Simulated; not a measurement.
CrSBr:

```
Br Cr S
1.0
     3.54046    0.00000    0.00000
     0.00000    4.75547    0.00000
     0.00000    0.00000    8.39404
Br Cr S
2 2 2
Direct
  0.50000 0.50000 0.33404
  0.00000 0.00000 0.66596
  0.00000 0.50000 0.12126
  0.50000 0.00000 0.87874
  0.00000 0.00000 0.07050
  0.50000 0.50000 0.92950
```

The cell is a database's computed one.

Base run:

- Program: an electronic-structure code
- Functional: PBE
- Potentials or basis: built-in PAW
- Cutoff: 420 eV (not typed: the program's choice for these potentials)
- k mesh: 6 × 5 × 3
- Occupations: fermi-dirac, width 0.05 eV
- Spin: collinear spin, ferromagnetic start
- Starting moments: [0.0, 0.0, 3.0, 3.0, 0.0, 0.0] μB
- Hubbard terms: Cr d U = 2 eV

Its results: band gap on the k mesh 0.71 eV, direct; pressure 1.7 GPa; net moment 6.00 μB per cell; site moments Br -0.03; Cr +2.83; S -0.16 μB; largest force 0.130 eV/Å.

Question: The run is repeated on the same cell with these changes: hubbard terms from Cr d U = 2 eV to Cr d U = 6 eV. What comes out?

Answer: Band gap on the k mesh 0.33 eV, indirect (least direct gap 0.46 eV); pressure 5.1 GPa; net moment 6.00 μB per cell; site moments Br -0.13; Cr +3.14; S -0.33 μB; largest force 0.470 eV/Å.

Caveats: the magnetic or orbital state may not be the lowest; odd divisions of the mesh miss points on the zone boundary, where band edges often lie, so the gap on the mesh can be too wide; only a ferromagnetic start was run, and an antiferromagnetic order may lie lower in energy.

A k mesh can miss the band edges.

Timing: of two timed runs behind this (PBE+U single point; inputs of 6 atoms), the shorter took 17 s of wall time and the longer 20 s, on 2 threads of Intel Xeon Platinum 8259CL (Skylake/Cascade Lake). Launch command: `dft run input.yaml --threads 2 --pin off --max-ram 5632MiB --backend cpu --events-out ev --progress --plain --runs-dir out`. The hosts were shared, and the program was a development build.
